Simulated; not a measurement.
Input and command of a calculation (plane waves; scalar-relativistic PAW potentials unless the input names others):

```yaml
crystal:
  lattice:
    - [0.0, 2.94502, 2.83175]
    - [2.94502, 0.0, 2.83175]
    - [2.94502, 2.94502, 0.0]
  atoms:
    - { symbol: Na, position: [0.0, 0.0, 0.0] }
    - { symbol: Cl, position: [0.5, 0.5, 0.5] }
basis:
  ecutwfc: "400 K"
kpoints:
  mp_grid: { grid: [8, 8, 8] }
hamiltonian:
  xc: pbesol
scf:
  occupations: { method: gaussian, width: 0.05 }
  max_iter: 75
output:
  forces: true
  eigenvalues: true
  stress: true
```

```bash
dft run input.yaml --threads 1 --pin off --max-ram 1228MiB --backend cpu --events-out ev --progress --plain --runs-dir out
```

Q: What will the program do with this input?

A: The program refuses it, because of a cutoff in the wrong unit (basis.ecutwfc: 420 → "400 K"). With the sound run's settings it is accepted.

Abridged log:
```
Error: inconsistent input (basis.ecutwfc, kpoints): the smallest per-k basis holds n_pw = 0 plane waves (k-point 1, counted from 0 among those solved) but the deck needs at least 9 band(s) per channel, and no run solves more bands than the smallest per-k basis has plane waves; raise basis.ecutwfc until the smallest per-k basis, which caps the automatic band count, holds at least 9 plane waves
```